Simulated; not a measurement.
Relax this structure to zero stress and force, keeping its symmetry:

```cif
data_structure
_symmetry_space_group_name_H-M 'P 1'
_symmetry_Int_Tables_number 1
_cell_length_a 4.6226
_cell_length_b 4.6226
_cell_length_c 7.6163
_cell_angle_alpha 90.000
_cell_angle_beta 90.000
_cell_angle_gamma 119.965
_cell_volume 141.00
loop_
_atom_site_label
_atom_site_type_symbol
_atom_site_fract_x
_atom_site_fract_y
_atom_site_fract_z
_atom_site_occupancy
In1 In 0.33188 0.66812 0.48815 1
In2 In 0.66812 0.33188 0.98815 1
Sb1 Sb 0.33450 0.66550 0.86185 1
Sb2 Sb 0.66550 0.33450 0.36185 1
```

All numbers below come from DFT PBE, scalar-relativistic, plane waves, PAW.

Cutoff 420 eV; k points 10×10×6 on the computed 4-atom cell (Γ-centred); Gaussian smearing, width 0.10 eV; no spin polarisation.

**Question.** What does it relax to?

**Answer.** The volume goes up by 1.27 Å³/atom to 36.51 Å³/atom, and the energy falls by 5.3 meV/atom. Final structure:
```yaml
crystal:
  lattice:
    - [2.33986, -4.05304, 0.00000]
    - [2.33986, 4.05304, 0.00000]
    - [0.00000, 0.00000, 7.70059]
  atoms:
    - { symbol: In, position: [0.33329, 0.66671, 0.48788] }
    - { symbol: In, position: [0.66671, 0.33329, 0.98788] }
    - { symbol: Sb, position: [0.33338, 0.66662, 0.86212] }
    - { symbol: Sb, position: [0.66662, 0.33338, 0.36212] }
```

Course of the relaxation (steps run on the plane waves of an earlier cell, and the basis is chosen afresh near the end, so energy and pressure can step there; trial steps that raised the energy were taken back; energies are free energies):

```
step E − E_final (meV/atom) largest force component (eV/Å) P (GPa) V (Å³/atom)
   1                     5.3                           0.009     1.40        35.25
   2                     2.0                           0.008    -0.69        37.24
   3                     0.2                           0.001    -0.05        36.56
   4                     0.2                           0.000     0.00        36.51
   5                     0.0                           0.000    -0.01        36.51
```

Cost: a run of the PBE cell relaxation behind this (4 atoms in its input) took 2.7 min of wall time on one thread of Intel Xeon Platinum 8488C (Sapphire Rapids), with a peak memory of 0.77 GiB. The command was `dft run input.yaml --threads 1 --pin off --max-ram 2560MiB --backend cpu --events-out ev --progress --plain --runs-dir out`. The host was shared, and the program was a development build.
